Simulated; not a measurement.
# CuO (P1): a series of runs

Runs on CuO. Level: PBE. Tasks: single point.

Program: an electronic-structure code. These are calculated values, not measurements. Logs are shortened: lines on timing, memory, paths and dates and some standing lists are left out, and cuts for length are marked.

## 1. The undisturbed crystal

The typed cell holds 4 atoms: a = 2.993 Å, b = 2.993 Å, c = 5.184 Å, α = 73.22°, β = 73.22°, γ = 60.00°.

The cell comes from a database or a generator and needn't be the stable form of this composition.

## 2. Single point, PBE (all O atoms moved 0.2 Å in one direction)

input.yaml reads:

```yaml
crystal:
  lattice:
    - [0.0, -2.11656, -2.11656]
    - [-2.11656, 0.0, -2.11656]
    - [2.11656, 2.11656, -4.23312]
  atoms:
    - { symbol: Cu, position: [0.50388754, 0.47698801, 0.4880064] }
    - { symbol: Cu, position: [0.00388754, 0.97698801, 0.9880064] }
    - { symbol: O, position: [0.74611246, 0.77301199, 0.7619936] }
    - { symbol: O, position: [0.24611246, 0.27301199, 0.2619936] }
kpoints:
  mp_grid: { grid: [10, 10, 6] }
scf:
  occupations: { method: fermi_dirac, width: 0.05 }
hamiltonian:
  xc: pbe
  pseudopotentials: { kind: all_electron, lapw: { basis_error: 0.001 } }
output:
  forces: true
  stress: true
  eigenvalues: true
  populations: true
```

Potentials or basis: all-electron LAPW, scalar-relativistic.

Launch:

```bash
$ dft run input.yaml --threads 2 --pin off --max-ram 6144MiB --backend cpu --events-out ev --progress --plain --runs-dir out
```

The program printed:

```text
Warning: RAYON_NUM_THREADS=2 ignored (pool sized by the plan → 2); use --threads N
Cu: projections on atomic orbitals take those of the free atom 1s2 2s2 2p6 3s2 3p6 3d10 4s1, of charge +0.00 (hamiltonian.pseudopotentials.projection_atoms)
O: projections on atomic orbitals take those of the free atom 1s2 2s2 2p4, of charge +0.00 (hamiltonian.pseudopotentials.projection_atoms)
LAPW: plane waves up to 10.828 Å⁻¹, error target 1.0e-3 eV per atom; small_component_spin mean_spin; O in spheres of 0.868 Å, 8 of its electrons in bands, Dirac shells []; Cu in spheres of 1.068 Å, 19 of its electrons in bands, Dirac shells [] (how accurate: hamiltonian.pseudopotentials.lapw.basis_error, Limitations)
Engine: dft, aarch64-unknown-linux-gnu
Pseudopotentials: kind: all_electron
Pseudopotential: Cu, LAPW, valence charge 19, lapw/all_electron/scalar/gaussian/Cu, Koelling and Harmon's equation, gaussian nucleus
Pseudopotential: O, LAPW, valence charge 8, lapw/all_electron/scalar/gaussian/O, Koelling and Harmon's equation, gaussian nucleus
Functional definition: PBE
  parameter kappa = 0.804
  parameter beta = 0.06672455060314922
  exchange = pbe_x(kappa = kappa, mu = beta*pi^2/3)
  correlation = pbe_c(beta = beta)
Crystal: 4 atoms, lattice volume = 37.927 Å³
Basis set: ecut = 446.7360009776033 eV, 821 PW (Γ), exchange–correlation at level 2
Bands: 33, of which v1, the nominal top of the filled ones, is band 27 counted from 1 (26 counted from 0)
Symmetry: 2 space group operations
Space group: P1 (ITA 1), of the structure as read, at distance tolerance 3.4e-5 Å
k-points: 304 of 600 (time reversal used)
Non-local potential: Cu, projectors of the file, none
Non-local potential: O, projectors of the file, none
Initial density: superposition of atomic densities (chi_scale 0.1, normalization cell, long waves kept (reshape's long-wave potential 0.00 eV rms))
Initial wavefunctions: plane waves of lowest kinetic energy (no species holds an atomic orbital)
Functional: x = pbe(κ = 0.804, μ = 0.2195149727645171), c = pbe(β = 0.06672455060314922)
iter 1 solved again at ethr=2.18e-2 eV; its pass at ethr=1.00e-1 eV (dr2=1.18e1 eV) is discarded
SCF iter   1: F=—  HF=-94167.296443 eV  |F-HF|=—  |Δ(HF+E_count)|=         —  Δρ=1.62e-1  dr2=1.18e1  ethr=2.18e-2  ⟨swp⟩=2.0  Hψ=64591  notcnv=0
preconditioner: auto → Kerker (q_TF=auto, 2.894 Å⁻¹)  [metal: Δε(μ)=0.001 eV  Ē_g=11.985 eV  σ=0.050 eV  W_gap=0.01  n_scr=16 (ndim 8)  ℏωp=35.2 eV  f_vac=0.000  D(μ)=6.66/eV (n_scr^D=110)]
SCF iter   2: F=—  HF=-94166.326643 eV  |F-HF|=—  |Δ(HF+E_count)|=   9.70e-1  Δρ=7.76e-2  dr2=1.99e0  ethr=2.18e-2  ⟨swp⟩=2.8  Hψ=30581  notcnv=0
SCF iter   3: F=—  HF=-94161.963742 eV  |F-HF|=—  |Δ(HF+E_count)|=    4.36e0  Δρ=4.45e-2  dr2=9.74e-1  ethr=3.68e-3  ⟨swp⟩=3.0  Hψ=32626  notcnv=0
SCF iter   4: F=—  HF=-94161.774658 eV  |F-HF|=—  |Δ(HF+E_count)|=         —  Δρ=1.65e-2  dr2=1.27e-1  ethr=1.80e-3  ⟨swp⟩=2.0  Hψ=30704  notcnv=0
the basis was enlarged: its passes take 422.3 KiB over the memory plan, 2 of 2 planned eigensolver slots
iter 5 solved again at ethr=3.74e-6 eV; its pass at ethr=2.35e-4 eV (dr2=2.02e-3 eV) is discarded
SCF iter   5: F=—  HF=-94161.763571 eV  |F-HF|=—  |Δ(HF+E_count)|=   1.11e-2  Δρ=4.16e-3  dr2=2.01e-3  ethr=3.74e-6  ⟨swp⟩=2.0  Hψ=50104  notcnv=0
SCF iter   6: F=—  HF=-94161.764917 eV  |F-HF|=—  |Δ(HF+E_count)|=   1.35e-3  Δρ=1.08e-3  dr2=5.20e-4  ethr=3.73e-6  ⟨swp⟩=3.0  Hψ=30683  notcnv=0
SCF iter   7: F=—  HF=-94161.764950 eV  |F-HF|=—  |Δ(HF+E_count)|=   3.28e-5  Δρ=2.89e-4  dr2=3.09e-5  ethr=9.63e-7  ⟨swp⟩=2.0  Hψ=29140  notcnv=0
SCF iter   8: F=—  HF=-94161.764953 eV  |F-HF|=—  |Δ(HF+E_count)|=   2.80e-6  Δρ=7.82e-5  dr2=2.18e-6  ethr=5.71e-8  ⟨swp⟩=2.3  Hψ=29229  notcnv=0
SCF iter   9: F=—  HF=-94161.764952 eV  |F-HF|=—  |Δ(HF+E_count)|=   4.41e-7  Δρ=5.04e-5  dr2=1.16e-6  ethr=4.04e-9  ⟨swp⟩=2.0  Hψ=29135  notcnv=0
SCF iter  10: F=-94161.764952 eV  HF=-94161.764952 eV  |F-HF|=1.04e-8  |Δ(HF+E_count)|=   1.52e-7  Δρ=1.01e-5  dr2=3.50e-8  ethr=2.14e-9  ⟨swp⟩=2.0  Hψ=29135  notcnv=0
SCF 1 converged in 10 iterations: F = -94161.764952 eV  dr2 = 3.50e-8
SCF converged after 10 iterations
Free energy (F): -94161.764952 eV
Harris-Foulkes:  -94161.764952 eV  (|F-HF|=1.04e-8)
Internal energy: -94161.738934 eV  (E = F + TS)
E sigma→0 (E₀):  -94161.751943 eV
Entropy (-TS):   -0.026018 eV (-6.504 meV/atom)
Fermi energy:    13.151858 eV
--- Per-component energies (eV) ---
  E_band       = -2763.848071
  E_kinetic    = 95706.374457
  E_xc         = -4144.831455
  E_electrostatic = -185723.281936  (all electrons and nuclei)
  E_smearing   = -0.026018  (= −TS)
  E_closure    = 0.000000  (closes the sum)
  E_atoms      = -94142.871920  (free atoms, spherical and without spin; not in F)
  Σ components = -94161.764952   (vs F -94161.764952, Δ=0.00e0)
  Basis errors (estimates in eV, not in F): energy 4.3e-4 per atom: plane waves 3.9e-4 (2.2e-4 summed), levels above the bands 1.4e-95, relativity 1.2e-7, radial functions 3.7e-5, core shells 7.5e-9; eigenvalues (radial functions only) 3.7e-6; not estimated: angular momenta, meshes, grids; target (lapw.basis_error) 1.0e-3; muffin-tin radii O 0.868 Å, Cu 1.068 Å
--- Forces (eV/Å), atoms counted from 1 ---
  atom   1  Cu    -0.21977258     0.31376514    -1.13532994
  atom   2  Cu    -0.21977258     0.31376514    -1.13532994
  atom   3  O      0.21977223    -0.31376485     1.13532621
  atom   4  O      0.21977223    -0.31376485     1.13532621
  max |Σ_I F_I| component: 7.46e-6 eV/Å
--- Stress (GPa, compression-positive) ---
        2.773029       0.219121      -0.672026
        0.219121       3.513214       1.021028
       -0.672026       1.021028      10.540917
  P = ⅓ Tr σ = 5.6091 GPa (56.091 kbar)
--- Band table (eV; the first three rows and the last of 304) ---
  k-point 0: bands = ["-493.3232", "-493.3232", "-99.0183", "-99.0171", "-56.4411", "-56.4339", "-56.3962", "-56.3856", "-56.3822", "-56.3795", "-6.5144", "-5.2493", "5.5908", "8.0740", "8.2444", "9.6207", "9.8977", "9.9350", "10.6714", "10.8713", "11.2549", "11.2891", "11.5178", "11.5908", "11.7116", "11.9836", "13.6823", "13.8440", "14.4921", "18.9881", "22.5554", "26.9562", "27.1622"]
  k-point 1: bands = ["-493.3232", "-493.3232", "-99.0182", "-99.0172", "-56.4405", "-56.4343", "-56.3955", "-56.3864", "-56.3820", "-56.3797", "-6.4413", "-5.3491", "5.8239", "8.1538", "8.3291", "9.2303", "9.6549", "9.9322", "10.6871", "10.8260", "11.2083", "11.2287", "11.2437", "11.6355", "11.9197", "12.2096", "13.6133", "13.7482", "15.0284", "18.8055", "22.8296", "27.2096", "27.4041"]
  k-point 2: bands = ["-493.3232", "-493.3232", "-99.0180", "-99.0174", "-56.4391", "-56.4355", "-56.3937", "-56.3883", "-56.3816", "-56.3802", "-6.2348", "-5.6080", "6.4709", "8.3872", "8.4011", "8.5793", "9.2095", "9.5046", "10.7673", "10.8433", "11.0825", "11.1235", "11.1491", "11.4576", "12.4543", "12.6437", "13.3840", "13.4828", "16.1273", "18.2228", "23.6924", "27.0233", "27.9344"]
  k-point 303: bands = ["-493.3232", "-493.3232", "-99.0169", "-99.0169", "-56.4450", "-56.4450", "-56.3940", "-56.3940", "-56.3839", "-56.3839", "-5.1996", "-5.1996", "6.5670", "6.5670", "7.9720", "7.9720", "8.6854", "8.6854", "10.8280", "10.8280", "11.3506", "11.3506", "11.5680", "11.5680", "12.4226", "12.4226", "12.7156", "12.7156", "20.2224", "20.2224", "22.7765", "22.7765", "24.7762"]
--- Löwdin populations: 4 sites ---
  site symbol       q [e]
     0     Cu     27.9410
     1     Cu     27.9410
     2      O      8.9419
     3      O      8.9419
  spilling = 0.003164 (of n_electrons = 74.000000)
```

Run time: 3 min. Hardware: 2 threads of Arm Neoverse V1, shared host; peak memory 1.3 GiB.

What came out:

* Free energy: -94161.7650 eV
* Pressure: 5.6 GPa
* Largest force: 1.198 eV/Å
* Band gap on the k mesh: none (metal or under the smearing width)
* Loewdin charges: Cu +1.06; O -0.94 e

Forces in eV/Å, atoms in the order of the input:
```
Cu  -0.220  0.314 -1.135
Cu  -0.220  0.314 -1.135
O    0.220 -0.314  1.135
O    0.220 -0.314  1.135
```

Levels at points of the mesh, in eV from the Fermi level:
| k point | band 23 | band 24 | band 25 | band 26 | band 27 | band 28 | band 29 | band 30 | band 31 | band 32 |
| --- | --- | --- | --- | --- | --- | --- | --- | --- | --- | --- |
| (0.00, 0.00, 0.00) | -1.63 | -1.56 | -1.44 | -1.17 | 0.53 | 0.69 | 1.34 | 5.84 | 9.40 | 13.80 |
| (0.00, 0.00, -0.50) | -1.88 | -1.88 | -0.17 | -0.17 | -0.05 | -0.05 | 4.12 | 4.12 | 11.98 | 11.98 |
| (0.00, -0.50, 0.00) | -1.50 | -1.50 | -0.61 | -0.61 | -0.29 | -0.29 | 7.11 | 7.11 | 9.45 | 9.45 |
| (0.00, -0.50, -0.50) | -1.66 | -1.63 | -1.47 | -1.41 | 0.69 | 0.74 | 5.51 | 5.79 | 9.39 | 10.57 |
| (-0.50, 0.00, 0.00) | -1.57 | -1.57 | -0.74 | -0.74 | -0.28 | -0.28 | 7.10 | 7.10 | 9.51 | 9.51 |
| (-0.50, 0.00, -0.50) | -1.66 | -1.65 | -1.47 | -1.47 | 0.46 | 0.60 | 5.50 | 5.87 | 9.41 | 10.59 |
| (-0.50, -0.50, 0.00) | -1.69 | -1.69 | -1.55 | -1.45 | 0.50 | 0.66 | 5.45 | 5.85 | 9.40 | 10.82 |
| (-0.50, -0.50, -0.50) | -1.58 | -1.58 | -0.73 | -0.73 | -0.44 | -0.44 | 7.07 | 7.07 | 9.62 | 9.62 |

Caveat: the atomic charges don't sum to the cell's charge; the run has no spin polarisation; semilocal functionals often make such compounds metallic where correlation or magnetic order opens a gap, which also shifts bond lengths; forces of over 1 eV/Å show positions far from the minimum, so gaps and moduli don't describe the material at rest.

## 3. Single point, PBE (atoms moved at random, drawn with an rms of 0.05 Å)

input.yaml reads:

```yaml
crystal:
  lattice:
    - [0.0, -2.11656, -2.11656]
    - [-2.11656, 0.0, -2.11656]
    - [2.11656, 2.11656, -4.23312]
  atoms:
    - { symbol: Cu, position: [0.505352, 0.476729, 0.490678] }
    - { symbol: Cu, position: [0.025538, 0.967382, 0.985054] }
    - { symbol: O, position: [0.746869, 0.772051, 0.760763] }
    - { symbol: O, position: [0.267686, 0.270683, 0.260642] }
kpoints:
  mp_grid: { grid: [10, 10, 6] }
scf:
  occupations: { method: fermi_dirac, width: 0.05 }
hamiltonian:
  xc: pbe
  pseudopotentials: { kind: all_electron, lapw: { basis_error: 0.001 } }
output:
  forces: true
  stress: true
  eigenvalues: true
  populations: true
```

Potentials or basis: all-electron LAPW, scalar-relativistic.

Launch:

```bash
$ dft run input.yaml --threads 2 --pin off --max-ram 6144MiB --backend cpu --events-out ev --progress --plain --runs-dir out
```

The program printed:

```text
Warning: RAYON_NUM_THREADS=2 ignored (pool sized by the plan → 2); use --threads N
Cu: projections on atomic orbitals take those of the free atom 1s2 2s2 2p6 3s2 3p6 3d10 4s1, of charge +0.00 (hamiltonian.pseudopotentials.projection_atoms)
O: projections on atomic orbitals take those of the free atom 1s2 2s2 2p4, of charge +0.00 (hamiltonian.pseudopotentials.projection_atoms)
LAPW: plane waves up to 10.962 Å⁻¹, error target 1.0e-3 eV per atom; small_component_spin mean_spin; O in spheres of 0.857 Å, 8 of its electrons in bands, Dirac shells []; Cu in spheres of 1.056 Å, 19 of its electrons in bands, Dirac shells [] (how accurate: hamiltonian.pseudopotentials.lapw.basis_error, Limitations)
[... 3 set-up lines as earlier in the session ...]
[... 66 lines left out ...]
  k-point 1: bands = ["-493.3628", "-493.2806", "-99.0251", "-99.0169", "-56.4833", "-56.4316", "-56.4039", "-56.3969", "-56.3748", "-56.3480", "-6.4507", "-5.3499", "5.8156", "8.1416", "8.3310", "9.2098", "9.6496", "9.9317", "10.6819", "10.8191", "11.1794", "11.2305", "11.2626", "11.6320", "11.9384", "12.2241", "13.5971", "13.7367", "15.0324", "18.8150", "22.8279", "27.2320", "27.4226"]
  k-point 2: bands = ["-493.3628", "-493.2806", "-99.0251", "-99.0169", "-56.4832", "-56.4315", "-56.4026", "-56.3984", "-56.3748", "-56.3481", "-6.2474", "-5.6055", "6.4590", "8.3130", "8.4349", "8.5808", "9.2238", "9.5196", "10.7587", "10.8339", "11.0653", "11.1223", "11.1509", "11.4563", "12.4599", "12.6497", "13.3796", "13.4783", "16.1255", "18.2242", "23.6985", "27.0289", "27.9482"]
  k-point 303: bands = ["-493.3628", "-493.2806", "-99.0243", "-99.0161", "-56.4903", "-56.4372", "-56.4035", "-56.4017", "-56.3820", "-56.3510", "-5.2764", "-5.1343", "6.4570", "6.6700", "7.9083", "8.0029", "8.5958", "8.7767", "10.7696", "10.8740", "11.3351", "11.3514", "11.5683", "11.5820", "12.3741", "12.4707", "12.7090", "12.7380", "20.1406", "20.2870", "22.5733", "22.9833", "24.6956"]
--- Löwdin populations: 4 sites ---
  site symbol       q [e]
     0     Cu     27.9409
     1     Cu     27.9410
     2      O      8.9454
     3      O      8.9383
  spilling = 0.003168 (of n_electrons = 74.000000)
```

Run time: 3.9 min. Hardware: 2 threads of Arm Neoverse V1, shared host; peak memory 1.3 GiB.

Results:

```yaml
Free_energy: -94161.7523 eV
Pressure: 5.9 GPa
Largest_force: 1.261 eV/Å
Band_gap_on_the_k_mesh: none (metal or under the smearing width)
Loewdin_charges: Cu +1.06; O -0.95, -0.94 e
```

Forces in eV/Å, atoms in the order of the input:
```
Cu  -0.346  0.079 -1.210
Cu  -0.180  0.580 -1.078
O    0.228 -0.310  1.131
O    0.299 -0.349  1.157
```

Stress tensor (GPa, compression positive):
```
 2.99  0.26 -0.84
 0.26  3.96  1.03
-0.84  1.03 10.76
```

Caveat: the atomic charges don't sum to the cell's charge; the run has no spin polarisation; semilocal functionals often make such compounds metallic where correlation or magnetic order opens a gap, which also shifts bond lengths.
